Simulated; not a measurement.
Clean, relaxed (100) surface of MoP, space group P-6m2 (No. 187) (top face towards +c; atoms held fixed, by place in the list: 1, 2, 3):

```xyz
6
Lattice="3.1741 0.0000 0.0000 0.0000 3.2062 0.0000 0.0000 0.0000 23.4789" Properties=species:S:1:pos:R:3 pbc="T T T"
Mo    0.0000    1.6031    8.5000
P     1.5871    0.0000    9.4256
Mo    0.0000    0.0000   11.2767
P     1.5871    1.6031   12.2119
Mo    0.0000    1.6031   14.0166
P     1.5871    0.0000   15.0512
```

Level of theory: DFT PBEsol, scalar-relativistic, plane waves, PAW. Settings: cutoff 420 eV, Γ-centred mesh 9×9×1 on the computed 6-atom cell, Gaussian smearing of 0.10 eV; no spin polarisation. The cell repeats along c with a dipole correction in the vacuum.

CH is put at the hollow (over Mo) at (0.00, 0.50) site, one adsorbate per 10.2 Å², and relaxed. The adsorption energy is E(slab + adsorbate) − E(slab) − E(free adsorbate, spin-polarised where open-shell). Heights count from the highest slab atom after relaxation. Bonded neighbours lie within 1.25 times the sum of covalent radii (1.35 for H) and, on that scale, within 12 % of the closest. With the adsorbate the cell is lengthened along c to keep the vacuum.

Question: How strongly does it bind, and where does its anchoring atom end?

Answer: -4.61 eV; at (0.00, 0.50), 1 bonded neighbour (Mo).

Question: How high does its anchoring atom sit over the highest slab atom, and what is the shortest contact with the surface?

Answer: 0.69 Å; C–Mo 1.94 Å.

Question: The clean face has a work function of 5.33 eV. How does the adsorbate change it?

Answer: By -2.32 eV.

Question: Does the adsorbate stay in one piece?

Answer: Yes.

Each end is the local minimum or symmetric point that its start leads to. The slab is only 6.5 Å thick, so the energies aren't converged with thickness.

The adsorbed runs have no spin polarisation, so weakly bound open-shell ends lie too high.

Wall-clock times, where recorded: PBEsol relaxation (5 runs, 2 to 8 atoms), 19 s to 2.2 min each on 1 to 4 threads; PBEsol cell relaxation (2 atoms), 62 s on one thread. They ran on various AMD EPYC and Arm Neoverse processors (where recorded). Each time covers all that its run computed. Some hosts were shared with other jobs. The program was a development build.
